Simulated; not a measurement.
Crystal: ThTi2O6.

```
Th Ti O
1.0
     4.91100   -1.91200    0.00000
     4.91100    1.91200    0.00000
    -3.39392    0.00000    6.16333
Th Ti O
1 2 6
Direct
  0.00000 0.00000 0.00000
  0.17800 0.17800 0.60550
  0.82200 0.82200 0.39450
  0.34000 0.34000 0.88300
  0.66000 0.66000 0.11700
  0.02600 0.02600 0.68600
  0.97400 0.97400 0.31400
  0.70200 0.70200 0.58900
  0.29800 0.29800 0.41100
```

Base run:

| Item | Value |
| --- | --- |
| Program | unnamed code |
| Functional | r2SCAN |
| Potentials or basis | all-electron LAPW, scalar-relativistic |
| Cutoff | 428 eV (chosen from the basis error) |
| Basis error allowed | 0.002 eV/atom |
| k mesh | 8 × 8 × 5 |
| Occupations | fermi-dirac, width 0.05 eV |
| Spin | no spin polarisation |

Its results: band gap on the k mesh 3.57 eV, indirect (least direct gap 3.73 eV); pressure 1.1 GPa; largest force 1.435 eV/Å.

**Question.** The run is repeated on the same cell with these changes: functional from r2SCAN to LDA. What comes out?

**Answer.** Band gap on the k mesh 3.09 eV, indirect (least direct gap 3.25 eV); pressure -5.9 GPa; largest force 1.418 eV/Å.

r2SCAN gives the wider gap, since meta-GGAs in the generalised Kohn-Sham scheme recover part of the derivative discontinuity.

Caveats: spin-orbit coupling is left out, which moves the levels of the heavy elements; forces of over 1 eV/Å show positions far from the minimum, so gaps and moduli don't describe the material at rest.

A k mesh can miss the band edges.

Wall times with 9 atoms in the input: LDA band structure, 53 s; r2SCAN band structure, 54 s. They ran on 8 threads of Intel Xeon Platinum 8488C (Sapphire Rapids). Launch command: `dft run input.yaml --threads 8 --pin off --max-ram 28672MiB --backend cpu --events-out ev --progress --plain --runs-dir out`. The times give a sense of scale, and aren't a controlled comparison. The hosts were shared, and the program was a development build.
